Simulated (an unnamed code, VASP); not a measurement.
Given: the input of a run of VASP 6.6.1 on Mg3Sb2.

File INCAR:

```
PREC = Accurate
ENCUT = 580
EDIFF = 1E-6
ISMEAR = -1
SIGMA = 0.05
LREAL = False
LASPH = True
NELM = 80
ALGO = Normal
ISIF = 3
LWAVE = False
LCHARG = False
GGA = PE
IBRION = 2
NSW = 60
EDIFFG = -0.02
```

KPOINTS

```
regular mesh
0
Gamma
  7 7 4
```

POSCAR

```
Mg3Sb2
1.0
    4.5820000000      0.0000000000      0.0000000000
   -2.2910000000      3.9681284001      0.0000000000
    0.0000000000      0.0000000000      7.2440000000
Sb Mg
2 3
Direct
    0.6666666667      0.3333333333      0.7650000000
    0.3333333333      0.6666666667      0.2350000000
    0.0000000000      0.0000000000      0.0000000000
    0.6666666667      0.3333333333      0.3700000000
    0.3333333333      0.6666666667      0.6300000000
```

Potentials or basis: VASP PAW PBE potentials, release 54 (Sb, Mg).

The run is started by

```bash
$ cat potpaw_PBE.54/Sb/POTCAR potpaw_PBE.54/Mg/POTCAR > POTCAR
$ mpirun -np 1 vasp_std > vasp.out
```

**Question.** Translate it to the unnamed code. Potentials there: unnamed-code PAW.

**Answer.** As run (the cutoff follows the program's own potentials):

The input input.yaml:

```yaml
crystal:
  lattice:
    - [4.582, 0.0, 0.0]
    - [-2.291, 3.9681284001, 0.0]
    - [0.0, 0.0, 7.244]
  atoms:
    - { symbol: Sb, position: [0.6666666667, 0.3333333333, 0.765] }
    - { symbol: Sb, position: [0.3333333333, 0.6666666667, 0.235] }
    - { symbol: Mg, position: [0.0, 0.0, 0.0] }
    - { symbol: Mg, position: [0.6666666667, 0.3333333333, 0.37] }
    - { symbol: Mg, position: [0.3333333333, 0.6666666667, 0.63] }
hamiltonian:
  xc: pbe
  pseudopotentials: { kind: paw }
kpoints:
  mp_grid: { grid: [7, 7, 4] }
scf:
  occupations: { method: fermi_dirac, width: 0.05 }
output:
  forces: true
  stress: true
  eigenvalues: true
relax:
  f_tol: 0.01
  max_steps: 40
  cell: { stress_tol: 0.05 }
```

Potentials or basis: unnamed-code PAW.

Launch:

```sh
$ dft run input.yaml --threads 2 --pin off --max-ram 5632MiB --backend cpu --events-out ev --progress --plain --runs-dir out
```

Both were run:

|  | VASP | unnamed code | unnamed code less VASP |
| --- | --- | --- | --- |
| gap on the k mesh at the Fermi level, each at its own relaxed structure (eV) | 0.20 | 0.21 | +0.009 |
| relaxed volume (Å³/atom) | 26.63 | 26.60 | -0.027 |
| relaxed cell length with the largest relative difference (Å) | 7.281 | 7.266 | -0.0149 |
| energy change over the relaxation (meV/atom) | -8 | -7 | +0.5 |

The two sets of potentials don't hold the same shells in valence.

Caveats: spin-orbit coupling is left out, which moves the levels of the heavy elements; an odd mesh through Γ misses points on the zone boundary, where band edges often lie (VASP); odd divisions of the mesh miss points on the zone boundary, where band edges often lie, so the gap on the mesh can be too wide (unnamed code); the plane-wave basis is chosen anew once the cell has moved, so the energies of steps on either side of that aren't comparable (unnamed code). Zero-point motion and thermal expansion aren't in these numbers.

Run times:

- unnamed code: 23 s of wall time on 2 threads of an Arm Neoverse V1, started by `dft run input.yaml --threads 2 --pin off --max-ram 5632MiB --backend cpu --events-out ev --progress --plain --runs-dir out`.

Each run was timed once on a host shared with other jobs, which can slow it. The unnamed code's time covers its whole relaxation, of 5 steps. The unnamed code was a development build. These times show the scale of the cost.
